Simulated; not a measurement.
# Structures of CdAg: which is lowest?

Plane-wave DFT with scalar-relativistic PAW potentials, cutoff 500 eV, Γ-centred meshes chosen by cell and gap, Gaussian smearing with energies taken to zero width. Every cell was relaxed (cell and atoms) in a run of its own, within the symmetry of its start. Functional: r2SCAN.

Relaxed structures (starts from databases or built by putting these elements on another compound's sites):
A. R-3m, 2 atoms in the computed cell, a = 3.021 Å, c = 14.290 Å; sites (symmetry × multiplicity) Cd -3m × 3, Ag -3m × 3; start: database
B. Pm-3m, 2 atoms in the computed cell, a = 3.345 Å; sites (symmetry × multiplicity) Cd m-3m × 1, Ag m-3m × 1; start: database
C. Fm-3m, 2 atoms in the computed cell, a = 5.604 Å; sites (symmetry × multiplicity) Cd m-3m × 4, Ag m-3m × 4; start: built
D. P-6m2, 2 atoms in the computed cell, a = 3.026 Å, c = 4.747 Å; sites (symmetry × multiplicity) Cd -6m2 × 1, Ag -6m2 × 1; start: database

Question: Rank them by energy. Could pressure change the order?

Answer:
```tsv
structure	group	E − E(lowest) (meV/atom)	V (Å³/atom)	gap on mesh (eV)
B	Pm-3m	0.0	18.71	0.00
D	P-6m2	21.9	18.83	0.00
A	R-3m	25.5	18.83	0.00
C	Fm-3m	272	22.00	0.00
```

B is lowest, 22 meV/atom under D. The lowest is also the densest of these, so pressure wouldn't bring one of the others in at first order. Other structures may lie lower than all of these, and vibrations aren't counted.

Cost: 4 timed runs behind this (r2SCAN cell relaxation; inputs of 2 atoms) took 45 s to 13 min of wall time each, on one thread of Arm Neoverse V1 or Arm Neoverse V2 (where recorded). Launch command of the longest: `dft run input.yaml --threads 1 --pin off --max-ram 2560MiB --backend cpu --events-out ev --progress --plain --runs-dir out`. Some hosts were shared, and the program was a development build.
